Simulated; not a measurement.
Structure optimisation: yttrium, hcp

Level of theory: DFT, LDA (PW92), plane waves (420 eV) with PAW, scalar-relativistic. (PAW data from PBE, frozen cores regenerated.)

k-point mesh 10×10×6, Fermi-Dirac smearing 0.1 eV, no spin polarisation. Cell and atoms relax.

Starting structure:

```yaml
crystal:
  lattice:
    - [3.64740, 0.00000, 0.00000]
    - [-1.82370, 3.15874, 0.00000]
    - [0.00000, 0.00000, 5.73060]
  atoms:
    - { symbol: Y, position: [0.33333, 0.66667, 0.25000] }
    - { symbol: Y, position: [0.66667, 0.33333, 0.75000] }
```

Q: What cell does the relaxation end in?

A: P6_3/mmc with a = 3.539 Å, c = 5.525 Å (c/a = 1.561); 29.97 Å³ per atom against 33.01 at the start (-9.2 %).

Q: How much energy does the relaxation gain?

A: 37.7 meV per atom.

Cost: a run of the calculation behind this (2 atoms in its input) took 1.4 s of wall time on 4 threads (processor not recorded). The program was a development build.
